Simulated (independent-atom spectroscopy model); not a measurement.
# La₂MgNi₂: X-ray optical constants

Material: La₂MgNi₂, density 6.174 g/cm³ (from a DFT-relaxed cell). Calculated from Henke scattering factors for independent atoms, n = 1 − δ + iβ; rough below about 100 eV and near edges. The attenuation length counts photoabsorption alone, and no critical angle is given where β exceeds 0.3 δ.

Input settings:

```yaml
task: "optics"
elements: ["La", "Mg", "Ni"]
counts: [2, 1, 2]
density: 6.174   # g/cm^3
photon_energy: [294.0, 524.9, 822.0, 1253.6, 1486.7, 1740.0, 2984.3, 6930.3, 17900.0]   # eV
```

```
hν (eV)          δ          β  attenuation length (μm)  critical angle (°)
    294  6.394e-03  2.371e-03                    0.142                   –
  524.9  2.175e-03  6.241e-04                    0.301                3.78
    822  3.620e-04  1.604e-04                    0.748                   –
 1253.6  5.238e-04  2.993e-04                    0.263                   –
 1486.7  4.238e-04  1.925e-04                    0.345                   –
   1740  3.300e-04  1.148e-04                    0.494                   –
 2984.3  1.180e-04  1.841e-05                     1.80               0.880
 6930.3  2.184e-05  3.347e-06                     4.25               0.379
  17900  3.480e-06  1.374e-07                     40.1               0.151
```

The total electron density is 1.61 per Å³.
